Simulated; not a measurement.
## AlRu as a host for H

Theory: DFT r2SCAN, scalar-relativistic, plane waves, PAW.

Plane waves to 500 eV, a k mesh through Γ of 12×12×12 on the computed 2-atom cell and Gaussian smearing (0.10 eV); no spin polarisation for the host; each changed cell takes a mesh and smearing chosen by its own gap and starts from the host's moments or customary ones, or runs without spin. Cells and atoms are relaxed to the nearest stationary point that keeps the symmetry of their start (forces under 0.02 to 0.04 eV/Å, stress under 0.1 to 0.2 GPa); energies are at zero smearing, without zero-point or thermal terms.

Relaxed host (gap on the mesh 0 eV):

```yaml
crystal:
  lattice:
    - [2.98178, 0.00000, 0.00000]
    - [0.00000, 2.98178, 0.00000]
    - [0.00000, 0.00000, 2.98178]
  atoms:
    - { symbol: Al, position: [0.00000, 0.00000, 0.00000] }
    - { symbol: Ru, position: [0.50000, 0.50000, 0.50000] }
```

Cases: (1) 3 H in a 1×1×1 repeat of the cell, at (0.000 0.000 0.500), (0.500 0.000 0.000), (0.000 0.500 0.000) in fractions of that repeat, 1.49 Å from the nearest atom of the relaxed host; (2) 1 H in a 2×2×1 repeat of the cell, at (0.000 0.000 0.500) in fractions of that repeat, 1.49 Å from the nearest atom of the relaxed host.

Q: Give the energy per H taken from half an H2 molecule (negative: uptake is favourable), the swelling and the final surroundings.

A:
```
case formula energy per H (eV)  ΔV (%) principal strains (%) nearest host atoms of the first H  gap (eV)
   1   AlH3Ru               1.80   +44.9      +13.2 +13.2 +13.2                 2 (Al) from 1.69 Å         0
   2  Al4HRu4               1.35    +2.8         +6.0 -1.5 -1.5                 2 (Al) from 1.58 Å         0
```

Each ion keeps what symmetry its start has, so a lower place off a symmetric site can be missed, above all for H.

Relaxed structure of case 2, the lowest per ion:

Space group P4/mmm (No. 123). a = 5.874 Å, b = 5.874 Å, c = 3.161 Å, α = 90.00°, β = 90.00°, γ = 90.00°
```csv
atom,site,symmetry,x,y,z
Al,1c,4/mmm,0.5000,0.5000,0.0000
Al,2f,mmm.,0.5000,0.0000,0.0000
Al,1a,4/mmm,0.0000,0.0000,0.0000
Ru,4k,m.2m,0.2490,0.2490,0.5000
H,1b,4/mmm,0.0000,0.0000,0.5000
```

In AlH3Ru a bond of the host changes by more than 0.6 Å or the volume by a third: the framework has rearranged or swollen or shrunk strongly, and the figure may no longer describe a topotactic step.

Cost: 3 runs of about 3.3 core-minutes in all, on Arm Neoverse V1 (shared hosts).